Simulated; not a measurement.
Crystal: EuFe2As2.

```
CELL_PARAMETERS angstrom
0.00000 2.77730 6.02950
2.74915 0.00000 6.02950
2.74915 2.77730 0.00000
ATOMIC_POSITIONS crystal
Eu 0.00000 0.00000 0.00000
As 0.63680 0.63680 0.36320
As 0.36320 0.36320 0.63680
Fe 0.25000 0.25000 0.25000
Fe 0.75000 0.75000 0.75000
```

| Item | Value |
| --- | --- |
| Program | unnamed code |
| Task | relaxation of cell and atoms |
| Functional | revPBE |
| Potentials or basis | built-in PAW |
| Cutoff | 420 eV (not typed: the program's choice for these potentials) |
| k mesh | 7 × 7 × 7 |
| Occupations | fermi-dirac, width 0.05 eV |
| Spin | collinear spin, ferromagnetic start |
| Starting moments | [7.0, 0.0, 0.0, 3.0, 3.0] μB |

At the start: volume 18.41 Å³/atom.

Q: Where does the relaxation end?

A: It ends after 6 steps and the volume is 18.50 Å³/atom (+0.5 %); space group I4/mmm (No. 139, to 0.05 Å); moment 11.77 μB per cell.

The path:
| step | energy change (eV) | largest force (eV/Å) | volume (Å³) |
| --- | --- | --- | --- |
| 1 | 0.0000 | 0.6108 | 92.07 |
| 2 | -0.0454 | 0.4345 | 90.50 |
| 3 | -0.0787 | 0.0013 | 92.70 |
| 4 | -0.0804 | 0.0171 | 92.50 |
| 5 | -0.0811 | 0.0028 | 92.49 |
| 6 | -0.0813 | 0.0028 | 92.49 |

Final structure:
```
Eu As Fe
1.0
     0.00000    2.75210    6.10497
     2.75242    0.00000    6.10497
     2.75242    2.75210    0.00000
Eu As Fe
1 2 2
Direct
  0.00000 0.00000 0.00000
  0.62883 0.62883 0.37117
  0.37117 0.37117 0.62883
  0.25000 0.25000 0.25000
  0.75000 0.75000 0.75000
```

Caveat: the plane-wave basis is chosen anew once the cell has moved, so the energies of steps on either side of that aren't comparable; without U or exact exchange the f levels are misplaced, which can close gaps and shift moments and volumes; only a ferromagnetic start was run, and an antiferromagnetic order may lie lower in energy; the PAW data sets come from PBE, with cores solved anew for the run's functional, which leaves a small shift of forces and pressure.

Run time: the revPBE cell relaxation behind this (5 atoms in its input) took 2 min of wall time on 2 threads of Intel Xeon 6975P-C (Granite Rapids), with a peak memory of 1 GiB. Command: `dft run input.yaml --threads 2 --pin off --max-ram 5632MiB --backend cpu --events-out ev --progress --plain --runs-dir out`. The host was shared, and the program was a development build.
